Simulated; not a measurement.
Input and command of a plane-wave DFT calculation:

```yaml
crystal:
  lattice:
    - [-2.4732446257, 2.4732446257, 3.6563572071]
    - [2.4732446257, -2.4732446257, 3.6563572071]
    - [2.4732446257, 2.4732446257, -3.6563572071]
  atoms:
    - { symbol: Si, position: [-0.0039582451, -0.0018026302, -0.0057608753] }
    - { symbol: Si, position: [0.7534585454, 0.2473626446, 0.50082119] }
    - { symbol: O, position: [0.9487455343, 0.6262586655, 0.8694390275] }
    - { symbol: O, position: [0.3751416569, 0.2010869583, 0.3312295481] }
    - { symbol: O, position: [0.796847403, 0.1706934932, 0.1731060685] }
    - { symbol: O, position: [0.8801425898, 0.0097549322, 0.6348965891] }
basis:
  ecutwfc: 500
kpoints:
  mp_grid: { grid: [6, 6, 6] }
hamiltonian:
  xc: r2scan
scf:
  occupations: { method: gaussian, width: 0.05 }
output:
  forces: true
  stress: true
  eigenvalues: true
  write_density: true
  write_potential: true
  elf: true
  volumetric_format: npy
```

```bash
dft run input.yaml --threads 2 --pin off --max-ram 5120MiB --backend cpu --events-out ev --progress --plain --runs-dir out
```

Processor: Arm Neoverse V2, 2 threads, on a host shared with other jobs.

Q: Estimate time, memory and problem size.

A: About 28 s on 2 threads of Arm Neoverse V2, on a shared host, peak memory 0.65 GiB. It solves 22 bands at 112 k points (the mesh reduced by symmetry) with about 2261 plane waves, in 7 SCF iterations.
